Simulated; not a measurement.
# CeNi2As2 (I4/mmm): relaxation of cell and atoms with PBEsol+D3(BJ)

Aim: the relaxation of cell and atoms of CeNi2As2 with PBEsol+D3(BJ).

All numbers are computed with an electronic-structure code; they aren't measurements. Logs are shortened: lines on timing, memory, paths and dates and some standing lists are left out, and cuts for length are marked.

## 1. Starting point

It takes space group I4/mmm (No. 139, tetragonal). Conventional cell: a = 4.014 Å, b = 4.014 Å, c = 10.093 Å, α = 90.00°, β = 90.00°, γ = 90.00°. Ce (site symmetry 4/mmm) is surrounded by 8 As at 3.14 Å and 8 Ni at 3.22 Å. Around As (site symmetry 4mm) lie 4 Ni at 2.33 Å. Around Ni (site symmetry -4m2) lie 4 As at 2.33 Å.

The cell is a database's computed one.

## 2. Relaxation of cell and atoms, PBEsol+D3(BJ), collinear spin, ferromagnetic start

input.yaml reads:

```yaml
crystal:
  lattice:
    - [-2.0071461965, 2.0071461965, 5.046394377]
    - [2.0071461965, -2.0071461965, 5.046394377]
    - [2.0071461965, 2.0071461965, -5.046394377]
  atoms:
    - { symbol: Ce, position: [0.0, 0.0, 0.0], spin: 1.0 }
    - { symbol: As, position: [0.36656116, 0.36656116, 0.0] }
    - { symbol: As, position: [0.63343884, 0.63343884, 0.0] }
    - { symbol: Ni, position: [0.75, 0.25, 0.5], spin: 1.0 }
    - { symbol: Ni, position: [0.25, 0.75, 0.5], spin: 1.0 }
hamiltonian:
  xc: pbesol
  pseudopotentials: { kind: paw }
  dispersion: d3bj
magnetization:
  spin_polarized: true
kpoints:
  mp_grid: { grid: [9, 9, 9] }
scf:
  occupations: { method: fermi_dirac, width: 0.05 }
output:
  forces: true
  stress: true
  write_density: true
  write_potential: true
  elf: true
  volumetric_format: npy
relax:
  f_tol: 0.01
  max_steps: 40
  cell: { stress_tol: 0.05 }
```

Potentials or basis: built-in PAW.

Run with:

```sh
dft run input.yaml --threads 2 --pin off --max-ram 5632MiB --backend cpu --events-out ev --progress --plain --runs-dir out
```

What it wrote:

```text
Warning: RAYON_NUM_THREADS=2 ignored (pool sized by the plan → 2); use --threads N
Engine: dft, aarch64-unknown-linux-gnu
Pseudopotentials: kind: paw
Pseudopotential: Ce, paw, valence charge 12, recommended cutoff 420 eV (normal), Ce.paw
Pseudopotential: As, paw, valence charge 15, recommended cutoff 420 eV (normal), As.paw
Pseudopotential: Ni, paw, valence charge 18, recommended cutoff 420 eV (normal), Ni.paw
Functional definition: PBEsol
  exchange = pbesol_x
  correlation = pbesol_c
Crystal: 5 atoms, lattice volume = 81.320 Å³
Basis set: ecut = 420 eV, 1621 PW (Γ), exchange–correlation on 80×80×80 points (8 copies of the dense FFT grid, shifted against one another)
Bands: 49, of which v1, the nominal top of the filled ones, is band 39 counted from 1 (38 counted from 0)
Symmetry: 16 space group operations
Space group: I4/mmm (ITA 139), of the structure as read, at distance tolerance 4.3e-5 Å
Magnetic group: BNS 139.531 (UNI 1191), of the structure as read, at distance tolerance 4.3e-5 Å
k-points: 75 of 729
Non-local potential: Ce, projectors of the file, l = 0: 3, l = 1: 2, l = 2: 2, l = 3: 3
Non-local potential: As, projectors of the file, l = 0: 2, l = 1: 2, l = 2: 3, l = 3: 1
Non-local potential: Ni, projectors of the file, l = 0: 3, l = 1: 2, l = 2: 3, l = 3: 1
PAW form: soft (Blöchl's): semilocal exchange-correlation on the pseudo side does not see the compensation charge
PAW frozen core: Ce, regenerated for the run's functional, and the local potential with it (the file was generated under x = pbe(κ = 0.804, μ = 0.2195149727645171), c = pbe(β = 0.06672455060314922))
PAW frozen core: As, regenerated for the run's functional, and the local potential with it (the file was generated under x = pbe(κ = 0.804, μ = 0.2195149727645171), c = pbe(β = 0.06672455060314922))
PAW frozen core: Ni, regenerated for the run's functional, and the local potential with it (the file was generated under x = pbe(κ = 0.804, μ = 0.2195149727645171), c = pbe(β = 0.06672455060314922))
PAW one-centre angular grid: Ce, 590 points (default); XC on 64 Gauss nodes
PAW one-centre angular grid: As, 590 points (default); XC on 64 Gauss nodes
PAW one-centre angular grid: Ni, 590 points (default); XC on 64 Gauss nodes
Initial density: superposition of atomic densities (chi_scale 0.1, normalization cell, long waves kept (reshape's long-wave potential 0.00 eV rms))
Starting moments: Σ|m| = 3 μB on 3 of 5 sites
Initial wavefunctions: pseudopotential atomic-orbital guess
Functional: x = pbesol(κ = 0.804, μ = 0.12345679012345678), c = pbesol(β = 0.046)
[... 155 lines left out ...]
E sigma→0 (E₀):  -27727.476510 eV
Entropy (-TS):   -0.044719 eV (-8.944 meV/atom)
Fermi energy:    17.408192 eV
--- Per-component energies (eV) ---
  E_band       = -851.014224
  E_kinetic    = 1161.813791
  E_local      = -12112.914839  (includes V_loc(G=0)·N_el)
  E_nonlocal   = -95.111731
  E_hartree    = 5699.859351
  E_xc         = -555.175375
  E_vxc        = -633.854063  (∫ρ·V_xc dr)
  E_paw        = -12175.666220  (= ΣΔE_a)
  E_vpaw       = -570.666569  (= ΣTr[D̂ρ^β])
  E_aug_tail   = 0.001054  (compensation charges beyond the density's cutoff)
  E_ewald      = -9650.215715
  E_disp       = -2.598197  (pairwise vdW)
  E_core_change = 2.553731  (= ΣΔE_core)
  E_smearing   = -0.044719  (= −TS)
  E_closure    = 0.000000  (closes the sum)
  Σ components = -27727.498869   (vs F -27727.498869, Δ=0.00e0)
--- Forces (eV/Å), atoms counted from 1 ---
  atom   1  Ce     0.00000000     0.00000000     0.00000000
  atom   2  As     0.00000000     0.00000000    -0.00021470
  atom   3  As     0.00000000     0.00000000     0.00021470
  atom   4  Ni     0.00000000     0.00000000     0.00000000
  atom   5  Ni    -0.00000000     0.00000000     0.00000000
  max |Σ_I F_I| component: 1.52e-17 eV/Å
--- Stress (GPa, compression-positive) ---
        0.006994       0.000000      -0.000000
        0.000000       0.006994       0.000000
       -0.000000       0.000000       0.002266
  P = ⅓ Tr σ = 0.0054 GPa (0.054 kbar)
--- Band table (eV; the first three rows and the last of 150) ---
  k-point 0 ↑: bands = ["-85.6951", "-85.6904", "-46.3339", "-46.3277", "-46.2489", "-46.2489", "-46.2187", "-46.2187", "-18.7935", "-18.7440", "-18.7440", "-18.7160", "-18.7160", "-18.7058", "-18.6519", "-18.6504", "-18.6450", "-18.6393", "-17.1676", "-0.1909", "0.0868", "0.0868", "3.3566", "6.7626", "10.0105", "13.1580", "13.1580", "13.6283", "13.6283", "14.1353", "14.1983", "15.1684", "15.3542", "15.5946", "15.5946", "15.7807", "16.0053", "16.4480", "17.1022", "17.1022", "17.6808", "17.7794", "17.8081", "17.8956", "17.8956", "19.0189", "19.0189", "20.1683", "21.0637"]
  k-point 1 ↑: bands = ["-85.6948", "-85.6907", "-46.3335", "-46.3281", "-46.2494", "-46.2451", "-46.2227", "-46.2184", "-18.7934", "-18.7449", "-18.7441", "-18.7163", "-18.7159", "-18.7056", "-18.6517", "-18.6500", "-18.6451", "-18.6395", "-17.1589", "-0.1675", "-0.0588", "0.0345", "3.6672", "6.6702", "10.2169", "12.6742", "13.0692", "13.1887", "13.7514", "14.2402", "14.3613", "15.1960", "15.3130", "15.5321", "15.5461", "15.6351", "16.0498", "16.5459", "16.8191", "17.3230", "17.7546", "17.7903", "17.8296", "17.8757", "17.8809", "18.3084", "19.3343", "20.5594", "20.6285"]
  k-point 2 ↑: bands = ["-85.6941", "-85.6914", "-46.3325", "-46.3289", "-46.2504", "-46.2353", "-46.2327", "-46.2176", "-18.7932", "-18.7468", "-18.7444", "-18.7169", "-18.7155", "-18.7052", "-18.6512", "-18.6490", "-18.6459", "-18.6400", "-17.1371", "-0.2897", "-0.1133", "-0.0953", "4.2563", "6.5113", "10.4460", "12.0649", "12.1655", "13.3032", "13.9385", "14.3908", "14.5760", "15.1235", "15.1415", "15.4107", "15.4364", "15.4600", "16.1473", "16.5818", "16.6309", "17.6020", "17.7951", "17.8180", "17.8201", "17.8291", "17.8510", "18.0030", "20.1343", "20.3406", "20.5806"]
  k-point 74 ↓: bands = ["-85.6949", "-85.6906", "-46.3336", "-46.3279", "-46.2481", "-46.2480", "-46.2197", "-46.2196", "-18.7947", "-18.7464", "-18.7460", "-18.7142", "-18.7140", "-18.7047", "-18.6535", "-18.6485", "-18.6428", "-18.6416", "-17.1604", "-0.3754", "-0.0218", "0.0947", "4.5303", "5.2900", "11.6877", "12.9705", "13.0757", "13.1514", "13.3761", "13.9046", "14.1819", "14.5375", "15.6358", "15.7467", "15.8590", "16.5331", "16.5511", "17.3889", "17.4089", "17.4625", "17.6815", "17.7031", "17.8232", "18.1009", "18.1746", "18.3748", "19.2571", "19.2861", "19.9120"]
--- Relaxed structure (6 steps of the walk, 6 accepted, 1 SCFs on fresh bases) ---
  F+E_penalty+E_count = -27727.49886941 eV   max|allowed force component| = 2.147e-4 eV/Å   (the final SCF, on the basis selected at the relaxed cell)
  cell:  # Å, volume = 77.0665 Å³
    - [-1.9806300290151486, 1.9806300290151486, 4.911325295013563]
    - [1.9806300290151486, -1.9806300290151486, 4.911325295013563]
    - [1.9806300290151486, 1.9806300290151486, -4.911325295013563]
  atoms:
    - { symbol: Ce, position: [3.480519729951572e-19, 3.48051972995157e-19, -1.61621171861138e-34] }
    - { symbol: As, position: [0.37085276039395654, 0.37085276039395654, 5.03266449598939e-35] }
    - { symbol: As, position: [0.6291472396060432, 0.6291472396060432, 6.005664307830334e-35] }
    - { symbol: Ni, position: [0.75, 0.25, 0.5] }
    - { symbol: Ni, position: [0.25, 0.75, 0.5] }
```

v_z.tsv:

```text
# z_ang	v_es[eV]	v_tot_up[eV]	v_tot_dn[eV]
# format = dft-planar-average/11
# xc	pbesol
# density_cutoff_ev	1680
# datasets	Ce=:simpson_from_first_knot:soft:shift=-794518	As=:simpson_from_first_knot:soft:shift=-1129921	Ni=:simpson_from_first_knot:soft:shift=-1124341
# lattice	-1.980630029	1.980630029	4.911325295
# lattice	1.980630029	-1.980630029	4.911325295
# lattice	1.980630029	1.980630029	-4.911325295
# sites	5
# site	58	-0.000000000	0.000000000	0.000000000
# site	33	0.000000000	0.000000000	3.642757086
# site	33	0.000000000	-0.000000000	6.179893504
# site	28	0.000000000	1.980630029	2.455662648
# site	28	1.980630029	-0.000000000	2.455662648
0.000000	8.525898e0	-4.595874e0	-4.595874e0
0.141348	8.522530e0	-4.582959e0	-4.582959e0
0.282696	8.516965e0	-4.538643e0	-4.538642e0
0.424045	8.521523e0	-4.449076e0	-4.449075e0
0.565393	8.553417e0	-4.298099e0	-4.298099e0
0.706741	8.631680e0	-4.072125e0	-4.072125e0
[... 32 lines left out ...]
5.371232	8.516965e0	-4.538643e0	-4.538642e0
5.512580	8.522530e0	-4.582959e0	-4.582959e0
```

It took 3.5 min on 2 threads of Arm Neoverse V2, shared host; peak memory 0.75 GiB.

Results:

```
Free energy                            : -27727.4989 eV
Relaxed volume                         : 15.41 Å³/atom
Relaxed cell                           : a = 5.654 Å, b = 5.654 Å, c = 5.654 Å, α = 138.99°, β = 138.99°, γ = 59.39°
Space group after relaxing (to 0.05 Å) : I4/mmm (No. 139)
Energy gained by relaxing              : 19.4 meV/atom
Ionic steps                            : 7
Pressure after relaxing                : 0.0 GPa
Band gap on the k mesh                 : none (metal or under the smearing width)
Net moment                             : 0.00 μB per cell
Absolute moment                        : 0.00 μB per cell
```

The path:
| step | energy change (eV) | largest force (eV/Å) | volume (Å³) |
| --- | --- | --- | --- |
| 1 | 0.0000 | 0.3032 | 81.32 |
| 2 | -0.0902 | 0.2396 | 76.20 |
| 3 | -0.0974 | 0.0059 | 77.33 |
| 4 | -0.0978 | 0.0474 | 77.01 |
| 5 | -0.0980 | 0.0084 | 77.06 |
| 6 | -0.0981 | 0.0004 | 77.07 |
| 7 | -0.0971 | 0.0002 | 77.07 |

Final structure:
```cif
data_structure
_symmetry_space_group_name_H-M 'P 1'
_symmetry_Int_Tables_number 1
_cell_length_a 5.6539
_cell_length_b 5.6539
_cell_length_c 5.6539
_cell_angle_alpha 138.987
_cell_angle_beta 138.987
_cell_angle_gamma 59.394
_cell_volume 77.07
loop_
_atom_site_label
_atom_site_type_symbol
_atom_site_fract_x
_atom_site_fract_y
_atom_site_fract_z
_atom_site_occupancy
Ce1 Ce 0.00000 0.00000 0.00000 1
As1 As 0.37085 0.37085 0.00000 1
As2 As 0.62915 0.62915 0.00000 1
Ni1 Ni 0.75000 0.25000 0.50000 1
Ni2 Ni 0.25000 0.75000 0.50000 1
```

Caveat: the magnetic or orbital state may not be the lowest; the plane-wave basis is chosen anew once the cell has moved, so the energies of steps on either side of that aren't comparable; spin-orbit coupling is left out, which moves the levels of the heavy elements; without U or exact exchange the f levels are misplaced, which can close gaps and shift moments and volumes; pairwise dispersion overbinds metals, which lowers pressure and volume; the PAW data sets come from PBE, with cores solved anew for the run's functional, which leaves a small shift of forces and pressure; the starting moments weren't kept.
